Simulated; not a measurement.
**TaAl3: energy and pressure over a range of volumes**

How stiff is TaAl3, and at what volume does the pressure vanish? The cell is scaled evenly, atoms carried along, and solved with LAPW, PAW and all-electron datasets made for the crystal.

Method: DFT LDA, scalar-relativistic.

### 1 The structure to begin with

The structure is tetragonal, space group I4/mmm (No. 139). Conventional cell: a = 3.841 Å, b = 3.841 Å, c = 8.540 Å, α = 90.00°, β = 90.00°, γ = 90.00°. Around Ta (site symmetry 4/mmm) lie 12 Al at 2.72 to 2.87 Å. Al (site symmetry 4/mmm) is surrounded by 4 Ta at 2.72 Å and 8 Al at 2.87 Å. Around Al (site symmetry -4m2) lie 8 Al at 2.72 to 2.87 Å and 4 Ta at 2.87 Å.

Structure file:

```xyz
4
Lattice="-1.9206 1.9206 4.2701 1.9206 -1.9206 4.2701 1.9206 1.9206 -4.2701" Properties=species:S:1:pos:R:3 pbc="T T T"
Ta    0.0000    0.0000    4.2701
Al    0.0000    0.0000    0.0000
Al    0.0000    1.9206    2.1351
Al    1.9206    0.0000    2.1351
```

Atoms are numbered in the order of the input: Ta1, Al2, Al3, Al4.

### 2 Volume × 0.96, LAPW

Input file input.yaml:

```yaml
crystal:
  lattice:
    - [-1.894642764, 1.894642764, 4.2123888714]
    - [1.894642764, -1.894642764, 4.2123888714]
    - [1.894642764, 1.894642764, -4.2123888714]
  atoms:
    - { symbol: Ta, position: [0.5, 0.5, 0.0] }
    - { symbol: Al, position: [0.0, 0.0, 0.0] }
    - { symbol: Al, position: [0.75, 0.25, 0.5] }
    - { symbol: Al, position: [0.25, 0.75, 0.5] }
kpoints:
  mp_grid: { grid: [15, 15, 15] }
  band_path:
    path:
      - [0.0, 0.0, 0.0]
      - [0.0, 0.0, 0.5]
      - [0.25, 0.25, 0.25]
      - [0.0, 0.5, 0.0]
      - [0.0, 0.0, 0.0]
      - [0.5, 0.5, -0.5]
      - [0.3005752183, 0.6994247817, -0.3005752183]
      - [-0.3005752183, 0.3005752183, 0.3005752183]
      - [0.0, 0.0, 0.0]
    npoints: 5
scf:
  occupations: { method: fermi_dirac, width: 0.05 }
hamiltonian:
  xc: lda
  pseudopotentials: { kind: all_electron, lapw: { basis_error: 0.001 } }
output:
  forces: true
  stress: true
  eigenvalues: true
```

Launch:

```bash
dft run input.yaml --threads 1 --pin off --max-ram 4096MiB --backend cpu --events-out ev --progress --plain --runs-dir out
```

Output, cut to the lines that bear on the results:

```text
LAPW: plane waves up to 7.830 Å⁻¹, error target 1.0e-3 eV per atom; small_component_spin mean_spin; Al in spheres of 1.183 Å, 11 of its electrons in bands, Dirac shells []; Ta in spheres of 1.496 Å, 37 of its electrons in bands, Dirac shells []
[...]
Pseudopotentials: kind: all_electron
Pseudopotential: Ta, LAPW, valence charge 37, Koelling and Harmon's equation, gaussian nucleus
Pseudopotential: Al, LAPW, valence charge 11, Koelling and Harmon's equation, gaussian nucleus
Functional definition: SPW92
[...]
Crystal: 4 atoms, lattice volume = 60.484 Å³
Basis set: ecut = 233.58146673025624 eV, 495 PW (Γ), FFT grids on a1+a3, a2+a3, a3, exchange–correlation at level 2
Bands: 42, of which v1, the nominal top of the filled ones, is band 35 counted from 1 (34 counted from 0)
Symmetry: 16 space group operations
Space group: I4/mmm (ITA 139), of the structure as read, at distance tolerance 3.9e-5 Å
k-points: 288 of 3375
[...]
SCF iter   1: F=—  HF=-444070.140418 eV  |F-HF|=—  |Δ(HF+E_count)|=         —  Δρ=2.47e-2  dr2=3.83e-1  ethr=5.46e-4  ⟨swp⟩=2.2  Hψ=79343  notcnv=0
[...]
the basis was enlarged: its passes take 237.4 KiB over the memory plan, 1 of 1 planned eigensolver slots
[...]
SCF iter   9: F=-444069.881123 eV  HF=-444069.881123 eV  |F-HF|=3.66e-8  |Δ(HF+E_count)|=   2.99e-7  Δρ=9.16e-6  dr2=6.90e-8  ethr=1.36e-9  ⟨swp⟩=2.0  Hψ=34325  notcnv=0
[...]
NSCF: frozen V_eff on 41 k-points
SCF converged after 9 iterations
Free energy (F): -444069.881123 eV
[...]
E sigma→0 (E₀):  -444069.878374 eV
Entropy (-TS):   -0.005499 eV (-1.375 meV/atom)
Fermi energy:    15.459601 eV
[...]
--- Forces (eV/Å), atoms counted from 1 ---
  atom   1  Ta    -0.00000000     0.00000000    -0.00000000
  atom   2  Al    -0.00000000    -0.00000000     0.00000000
  atom   3  Al     0.00000000    -0.00000000     0.00000000
  atom   4  Al     0.00000000    -0.00000000     0.00000000
[...]
--- Stress (GPa, compression-positive) ---
        0.609791       0.000000      -0.000000
        0.000000       0.609791      -0.000000
       -0.000000      -0.000000       0.650861
  P = ⅓ Tr σ = 0.6235 GPa (6.235 kbar)
--- Band table (eV; the first three rows and the last of 288) ---
[...]
```

It took 3 min on 1 thread of Arm Neoverse V1, shared host; peak memory 1.4 GiB.

In short: pressure 0.62 GPa; no gap.

### 3 Volume × 0.96, PAW

Input file input.yaml:

```yaml
crystal:
  lattice:
    - [-1.894642764, 1.894642764, 4.2123888714]
    - [1.894642764, -1.894642764, 4.2123888714]
    - [1.894642764, 1.894642764, -4.2123888714]
  atoms:
    - { symbol: Ta, position: [0.5, 0.5, 0.0] }
    - { symbol: Al, position: [0.0, 0.0, 0.0] }
    - { symbol: Al, position: [0.75, 0.25, 0.5] }
    - { symbol: Al, position: [0.25, 0.75, 0.5] }
kpoints:
  mp_grid: { grid: [15, 15, 15] }
scf:
  occupations: { method: fermi_dirac, width: 0.05 }
hamiltonian:
  xc: lda
  pseudopotentials: { kind: paw }
output:
  forces: true
  stress: true
  eigenvalues: true
  efg: { contact_densities: true }
  write_density: true
  write_potential: true
  elf: true
  volumetric_format: npy
```

Launch:

```bash
dft run input.yaml --threads 1 --pin off --max-ram 4096MiB --backend cpu --events-out ev --progress --plain --runs-dir out
```

Output, cut to the lines that bear on the results:

```text
Ta: output.efg is read without spin–orbit coupling, which moves field gradients at and beside such atoms by some per cent and up to a factor of two; PAW files take it under magnetization.noncollinear and magnetization.spin_orbit
[...]
Pseudopotentials: kind: paw
Pseudopotential: Ta, paw, valence charge 13, recommended cutoff 420 eV (normal)
Pseudopotential: Al, paw, valence charge 3, recommended cutoff 420 eV (normal)
Functional definition: SPW92
[...]
Crystal: 4 atoms, lattice volume = 60.484 Å³
Basis set: ecut = 420 eV, 1187 PW (Γ)
Bands: 15, of which v1, the nominal top of the filled ones, is band 11 counted from 1 (10 counted from 0)
Symmetry: 16 space group operations
Space group: I4/mmm (ITA 139), of the structure as read, at distance tolerance 3.9e-5 Å
k-points: 288 of 3375
[...]
        0.000000       0.000000       0.792698
  P = ⅓ Tr σ = 0.7892 GPa (7.892 kbar)
--- PAW observables at the nuclei: V_zz in 10²¹ V/m², potentials from the cell's mean, atoms counted from 1 ---
  atom   1  Ta V_zz =   -24.773616   η = 0.0000   by run symmetry: allowed
            electrostatic potential = -14492.169797 V   contact ρ = 8123639.002294 e/Å³
  atom   2  Al V_zz =    +4.415572   η = 0.0000   by run symmetry: allowed
            electrostatic potential = -1236.400933 V   contact ρ = 9987.111944 e/Å³
  atom   3  Al V_zz =    -1.006943   η = 0.0000   by run symmetry: allowed
            electrostatic potential = -1236.406462 V   contact ρ = 9983.980296 e/Å³
  atom   4  Al V_zz =    -1.006943   η = 0.0000   by run symmetry: allowed
            electrostatic potential = -1236.406462 V   contact ρ = 9983.980296 e/Å³
--- Band table (eV; the first three rows and the last of 288) ---
  k-point 0: bands = ["-55.3794", "-22.0223", "-22.0223", "-21.8426", "0.9698", "7.9801", "9.0814", "9.1031", "9.7947", "9.7947", "12.2423", "13.5036", "13.5036", "13.9675", "14.1456"]
[...]
```

Wall time 23 s (1 thread of Arm Neoverse V1, shared host); peak memory 0.54 GiB.

Result: pressure 0.79 GPa; no gap; Vzz Ta1 -24.77 (η = 0.00), Al2 4.42 (η = 0.00), Al3 -1.01 (η = 0.00) (10²¹ V/m²).

### 4 Volume × 0.96, crystal datasets

input.yaml, as its differences from that of step 3:

```diff
@@ -16,3 +16,3 @@
   xc: lda
-  pseudopotentials: { kind: paw }
+  pseudopotentials: { kind: all_electron, datasets: crystal }
 output:
@@ -22,5 +22 @@
   efg: { contact_densities: true }
-  write_density: true
-  write_potential: true
-  elf: true
-  volumetric_format: npy
```

Launch:

```bash
dft run input.yaml --threads 1 --pin off --max-ram 4096MiB --backend cpu --events-out ev --progress --plain --runs-dir out
```

Output, cut to the lines that bear on the results:

```text
[...]
Ta: output.efg is read without spin–orbit coupling, which moves field gradients at and beside such atoms by some per cent and up to a factor of two; PAW files take it under magnetization.noncollinear and magnetization.spin_orbit
[...]
Pseudopotentials: kind: all_electron
Pseudopotential: Ta, paw, valence charge 27, recommended cutoff 260 eV (normal), Koelling and Harmon's equation, gaussian nucleus
Pseudopotential: Al, paw, valence charge 11, recommended cutoff 260 eV (normal), Koelling and Harmon's equation, gaussian nucleus
Functional definition: SPW92
[...]
Crystal: 4 atoms, lattice volume = 60.484 Å³
Basis set: ecut = 260 eV, 559 PW (Γ)
Bands: 28, of which v1, the nominal top of the filled ones, is band 23 counted from 1 (22 counted from 0)
Symmetry: 16 space group operations
Space group: I4/mmm (ITA 139), of the structure as read, at distance tolerance 3.9e-5 Å
[...]
        0.605632       0.000000       0.000000
        0.000000       0.605632       0.000000
        0.000000       0.000000       0.644781
  P = ⅓ Tr σ = 0.6187 GPa (6.187 kbar)
  It holds what live shells' own plane waves past their cutoff add
--- PAW observables at the nuclei: V_zz in 10²¹ V/m², potentials from the cell's mean, atoms counted from 1 ---
  atom   1  Ta V_zz =   -24.397354   η = 0.0000   by run symmetry: allowed
            electrostatic potential = -14486.157178 V   contact ρ = 8119508.872844 e/Å³
  atom   2  Al V_zz =    +4.418743   η = 0.0000   by run symmetry: allowed
            electrostatic potential = -1233.067212 V   contact ρ = 9993.137066 e/Å³
  atom   3  Al V_zz =    -1.014154   η = 0.0000   by run symmetry: allowed
            electrostatic potential = -1233.129263 V   contact ρ = 9989.997373 e/Å³
  atom   4  Al V_zz =    -1.014154   η = 0.0000   by run symmetry: allowed
            electrostatic potential = -1233.129263 V   contact ρ = 9989.997373 e/Å³
--- Band table (eV; the first three rows and the last of 288) ---
[... band rows left out ...]
[...]
```

Wall time 3.3 min (1 thread of Arm Neoverse V1, shared host); peak memory 2.8 GiB.

Result: pressure 0.62 GPa; no gap; Vzz Ta1 -24.40 (η = 0.00), Al2 4.42 (η = 0.00), Al3 -1.01 (η = 0.00) (10²¹ V/m²).

### 5 Volume × 0.99, LAPW

Input file input.yaml:

```yaml
crystal:
  lattice:
    - [-1.9141765406, 1.9141765406, 4.2558186224]
    - [1.9141765406, -1.9141765406, 4.2558186224]
    - [1.9141765406, 1.9141765406, -4.2558186224]
  atoms:
    - { symbol: Ta, position: [0.5, 0.5, 0.0] }
    - { symbol: Al, position: [0.0, 0.0, 0.0] }
    - { symbol: Al, position: [0.75, 0.25, 0.5] }
    - { symbol: Al, position: [0.25, 0.75, 0.5] }
kpoints:
  mp_grid: { grid: [15, 15, 15] }
  band_path:
    path:
      - [0.0, 0.0, 0.0]
      - [0.0, 0.0, 0.5]
      - [0.25, 0.25, 0.25]
      - [0.0, 0.5, 0.0]
      - [0.0, 0.0, 0.0]
      - [0.5, 0.5, -0.5]
      - [0.3005752183, 0.6994247817, -0.3005752183]
      - [-0.3005752183, 0.3005752183, 0.3005752183]
      - [0.0, 0.0, 0.0]
    npoints: 5
scf:
  occupations: { method: fermi_dirac, width: 0.05 }
hamiltonian:
  xc: lda
  pseudopotentials: { kind: all_electron, lapw: { basis_error: 0.001 } }
output:
  forces: true
  stress: true
  eigenvalues: true
```

Launch:

```bash
dft run input.yaml --threads 1 --pin off --max-ram 4096MiB --backend cpu --events-out ev --progress --plain --runs-dir out
```

Output, cut to the lines that bear on the results:

```text
LAPW: plane waves up to 7.723 Å⁻¹, error target 1.0e-3 eV per atom; small_component_spin mean_spin; Al in spheres of 1.195 Å, 11 of its electrons in bands, Dirac shells []; Ta in spheres of 1.512 Å, 37 of its electrons in bands, Dirac shells []
[...]
Pseudopotentials: kind: all_electron
Pseudopotential: Ta, LAPW, valence charge 37, Koelling and Harmon's equation, gaussian nucleus
Pseudopotential: Al, LAPW, valence charge 11, Koelling and Harmon's equation, gaussian nucleus
Functional definition: SPW92
[...]
Crystal: 4 atoms, lattice volume = 62.375 Å³
Basis set: ecut = 227.2643648755879 eV, 487 PW (Γ), FFT grids on a1+a3, a2+a3, a3, exchange–correlation at level 2
Bands: 42, of which v1, the nominal top of the filled ones, is band 35 counted from 1 (34 counted from 0)
Symmetry: 16 space group operations
[...]
SCF iter   9: F=-444069.862807 eV  HF=-444069.862807 eV  |F-HF|=4.60e-8  |Δ(HF+E_count)|=   3.09e-7  Δρ=9.65e-6  dr2=8.41e-8  ethr=1.54e-9  ⟨swp⟩=2.0  Hψ=34331  notcnv=0
[...]
NSCF: frozen V_eff on 41 k-points
SCF converged after 9 iterations
Free energy (F): -444069.862807 eV
[...]
E sigma→0 (E₀):  -444069.859927 eV
Entropy (-TS):   -0.005760 eV (-1.440 meV/atom)
Fermi energy:    14.943836 eV
[...]
--- Forces (eV/Å), atoms counted from 1 ---
  atom   1  Ta    -0.00000000     0.00000000     0.00000000
  atom   2  Al    -0.00000000     0.00000000    -0.00000000
  atom   3  Al    -0.00000000     0.00000000     0.00000000
  atom   4  Al     0.00000000     0.00000000     0.00000000
[...]
--- Stress (GPa, compression-positive) ---
       -3.668606       0.000000       0.000000
        0.000000      -3.668606      -0.000000
        0.000000      -0.000000      -3.481354
  P = ⅓ Tr σ = -3.6062 GPa (-36.062 kbar)
--- Band table (eV; the first three rows and the last of 288) ---
[...]
```

It took 3 min on 1 thread of Arm Neoverse V1, shared host; peak memory 1.4 GiB.

Result: pressure -3.61 GPa; no gap.

### 6 Volume × 0.99, PAW

Input file input.yaml:

```yaml
crystal:
  lattice:
    - [-1.9141765406, 1.9141765406, 4.2558186224]
    - [1.9141765406, -1.9141765406, 4.2558186224]
    - [1.9141765406, 1.9141765406, -4.2558186224]
  atoms:
    - { symbol: Ta, position: [0.5, 0.5, 0.0] }
    - { symbol: Al, position: [0.0, 0.0, 0.0] }
    - { symbol: Al, position: [0.75, 0.25, 0.5] }
    - { symbol: Al, position: [0.25, 0.75, 0.5] }
kpoints:
  mp_grid: { grid: [15, 15, 15] }
scf:
  occupations: { method: fermi_dirac, width: 0.05 }
hamiltonian:
  xc: lda
  pseudopotentials: { kind: paw }
output:
  forces: true
  stress: true
  eigenvalues: true
  efg: { contact_densities: true }
```

Launch:

```bash
dft run input.yaml --threads 1 --pin off --max-ram 4096MiB --backend cpu --events-out ev --progress --plain --runs-dir out
```

Output, cut to the lines that bear on the results:

```text
Ta: output.efg is read without spin–orbit coupling, which moves field gradients at and beside such atoms by some per cent and up to a factor of two; PAW files take it under magnetization.noncollinear and magnetization.spin_orbit
[...]
Pseudopotentials: kind: paw
Pseudopotential: Ta, paw, valence charge 13, recommended cutoff 420 eV (normal)
Pseudopotential: Al, paw, valence charge 3, recommended cutoff 420 eV (normal)
Functional definition: SPW92
[...]
Crystal: 4 atoms, lattice volume = 62.375 Å³
Basis set: ecut = 420 eV, 1219 PW (Γ)
Bands: 15, of which v1, the nominal top of the filled ones, is band 11 counted from 1 (10 counted from 0)
Symmetry: 16 space group operations
Space group: I4/mmm (ITA 139), of the structure as read, at distance tolerance 4.0e-5 Å
k-points: 288 of 3375
[...]
        0.000000       0.000000      -3.380029
  P = ⅓ Tr σ = -3.4853 GPa (-34.853 kbar)
--- PAW observables at the nuclei: V_zz in 10²¹ V/m², potentials from the cell's mean, atoms counted from 1 ---
  atom   1  Ta V_zz =   -23.913105   η = 0.0000   by run symmetry: allowed
            electrostatic potential = -14491.489842 V   contact ρ = 8123635.971876 e/Å³
  atom   2  Al V_zz =    +4.341955   η = 0.0000   by run symmetry: allowed
            electrostatic potential = -1235.738674 V   contact ρ = 9987.115129 e/Å³
  atom   3  Al V_zz =    -0.949583   η = 0.0000   by run symmetry: allowed
            electrostatic potential = -1235.725182 V   contact ρ = 9984.019982 e/Å³
  atom   4  Al V_zz =    -0.949583   η = 0.0000   by run symmetry: allowed
            electrostatic potential = -1235.725182 V   contact ρ = 9984.019982 e/Å³
--- Band table (eV; the first three rows and the last of 288) ---
  k-point 0: bands = ["-55.8994", "-22.5209", "-22.5209", "-22.3403", "0.7326", "7.6259", "8.7118", "8.7892", "9.4365", "9.4365", "11.8206", "13.0214", "13.0214", "13.3751", "13.7141"]
[...]
```

Wall time 17 s (1 thread of Arm Neoverse V1, shared host); peak memory 0.54 GiB.

Read from it: pressure -3.49 GPa; no gap; Vzz Ta1 -23.91 (η = 0.00), Al2 4.34 (η = 0.00), Al3 -0.95 (η = 0.00) (10²¹ V/m²).

### 7 Volume × 0.99, crystal datasets

input.yaml, as its differences from that of step 6:

```diff
@@ -16,3 +16,3 @@
   xc: lda
-  pseudopotentials: { kind: paw }
+  pseudopotentials: { kind: all_electron, datasets: crystal }
 output:
```

Launch:

```bash
dft run input.yaml --threads 1 --pin off --max-ram 4096MiB --backend cpu --events-out ev --progress --plain --runs-dir out
```

Output, cut to the lines that bear on the results:

```text
[...]
Ta: output.efg is read without spin–orbit coupling, which moves field gradients at and beside such atoms by some per cent and up to a factor of two; PAW files take it under magnetization.noncollinear and magnetization.spin_orbit
[...]
Pseudopotentials: kind: all_electron
Pseudopotential: Ta, paw, valence charge 27, recommended cutoff 260 eV (normal), Koelling and Harmon's equation, gaussian nucleus
Pseudopotential: Al, paw, valence charge 11, recommended cutoff 260 eV (normal), Koelling and Harmon's equation, gaussian nucleus
Functional definition: SPW92
[...]
Crystal: 4 atoms, lattice volume = 62.375 Å³
Basis set: ecut = 260 eV, 591 PW (Γ)
Bands: 28, of which v1, the nominal top of the filled ones, is band 23 counted from 1 (22 counted from 0)
Symmetry: 16 space group operations
Space group: I4/mmm (ITA 139), of the structure as read, at distance tolerance 4.0e-5 Å
[...]
       -0.000000      -3.671925      -0.000000
        0.000000       0.000000      -3.486866
  P = ⅓ Tr σ = -3.6102 GPa (-36.102 kbar)
  It holds what live shells' own plane waves past their cutoff add
--- PAW observables at the nuclei: V_zz in 10²¹ V/m², potentials from the cell's mean, atoms counted from 1 ---
  atom   1  Ta V_zz =   -23.571059   η = 0.0000   by run symmetry: allowed
            electrostatic potential = -14485.523412 V   contact ρ = 8119505.719650 e/Å³
  atom   2  Al V_zz =    +4.345378   η = 0.0000   by run symmetry: allowed
            electrostatic potential = -1232.457902 V   contact ρ = 9993.138628 e/Å³
  atom   3  Al V_zz =    -0.955533   η = 0.0000   by run symmetry: allowed
            electrostatic potential = -1232.503201 V   contact ρ = 9990.036943 e/Å³
  atom   4  Al V_zz =    -0.955533   η = 0.0000   by run symmetry: allowed
            electrostatic potential = -1232.503201 V   contact ρ = 9990.036943 e/Å³
--- Band table (eV; the first three rows and the last of 288) ---
[... band rows left out ...]
[...]
```

Wall time 3.2 min (1 thread of Arm Neoverse V1, shared host); peak memory 2.8 GiB.

This run gives: pressure -3.61 GPa; no gap; Vzz Ta1 -23.57 (η = 0.00), Al2 4.35 (η = 0.00), Al3 -0.96 (η = 0.00) (10²¹ V/m²).

### 8 Volume × 1.02, LAPW

Input file input.yaml:

```yaml
crystal:
  lattice:
    - [-1.933319576, 1.933319576, 4.2983796321]
    - [1.933319576, -1.933319576, 4.2983796321]
    - [1.933319576, 1.933319576, -4.2983796321]
  atoms:
    - { symbol: Ta, position: [0.5, 0.5, 0.0] }
    - { symbol: Al, position: [0.0, 0.0, 0.0] }
    - { symbol: Al, position: [0.75, 0.25, 0.5] }
    - { symbol: Al, position: [0.25, 0.75, 0.5] }
kpoints:
  mp_grid: { grid: [15, 15, 15] }
  band_path:
    path:
      - [0.0, 0.0, 0.0]
      - [0.0, 0.0, 0.5]
      - [0.25, 0.25, 0.25]
      - [0.0, 0.5, 0.0]
      - [0.0, 0.0, 0.0]
      - [0.5, 0.5, -0.5]
      - [0.3005752183, 0.6994247817, -0.3005752183]
      - [-0.3005752183, 0.3005752183, 0.3005752183]
      - [0.0, 0.0, 0.0]
    npoints: 5
scf:
  occupations: { method: fermi_dirac, width: 0.05 }
hamiltonian:
  xc: lda
  pseudopotentials: { kind: all_electron, lapw: { basis_error: 0.001 } }
output:
  forces: true
  stress: true
  eigenvalues: true
```

Launch:

```bash
dft run input.yaml --threads 1 --pin off --max-ram 4096MiB --backend cpu --events-out ev --progress --plain --runs-dir out
```

Output, cut to the lines that bear on the results:

```text
LAPW: plane waves up to 7.621 Å⁻¹, error target 1.0e-3 eV per atom; small_component_spin mean_spin; Al in spheres of 1.206 Å, 11 of its electrons in bands, Dirac shells []; Ta in spheres of 1.528 Å, 37 of its electrons in bands, Dirac shells []
[...]
Pseudopotentials: kind: all_electron
Pseudopotential: Ta, LAPW, valence charge 37, Koelling and Harmon's equation, gaussian nucleus
Pseudopotential: Al, LAPW, valence charge 11, Koelling and Harmon's equation, gaussian nucleus
Functional definition: SPW92
[...]
Crystal: 4 atoms, lattice volume = 64.265 Å³
Basis set: ecut = 221.2654573822232 eV, 471 PW (Γ), FFT grids on a1+a3, a2+a3, a3, exchange–correlation at level 2
Bands: 42, of which v1, the nominal top of the filled ones, is band 35 counted from 1 (34 counted from 0)
Symmetry: 16 space group operations
[...]
SCF iter  10: F=-444069.798320 eV  HF=-444069.798320 eV  |F-HF|=1.98e-9  |Δ(HF+E_count)|=   1.75e-8  Δρ=2.32e-6  dr2=4.95e-9  ethr=1.46e-10  ⟨swp⟩=2.0  Hψ=34337  notcnv=0
[...]
NSCF: frozen V_eff on 41 k-points
SCF converged after 10 iterations
Free energy (F): -444069.798320 eV
[...]
E sigma→0 (E₀):  -444069.795296 eV
Entropy (-TS):   -0.006049 eV (-1.512 meV/atom)
Fermi energy:    14.454692 eV
[...]
--- Forces (eV/Å), atoms counted from 1 ---
  atom   1  Ta     0.00000000     0.00000000     0.00000000
  atom   2  Al     0.00000000     0.00000000     0.00000000
  atom   3  Al    -0.00000000     0.00000000    -0.00000000
  atom   4  Al     0.00000000     0.00000000     0.00000000
[...]
--- Stress (GPa, compression-positive) ---
       -7.324184       0.000000       0.000000
        0.000000      -7.324184      -0.000000
        0.000000      -0.000000      -7.012194
  P = ⅓ Tr σ = -7.2202 GPa (-72.202 kbar)
--- Band table (eV; the first three rows and the last of 288) ---
[...]
```

It took 3.1 min on 1 thread of Arm Neoverse V1, shared host; peak memory 1.4 GiB.

This run gives: pressure -7.22 GPa; no gap.

(Continued in part 2 of 2.)
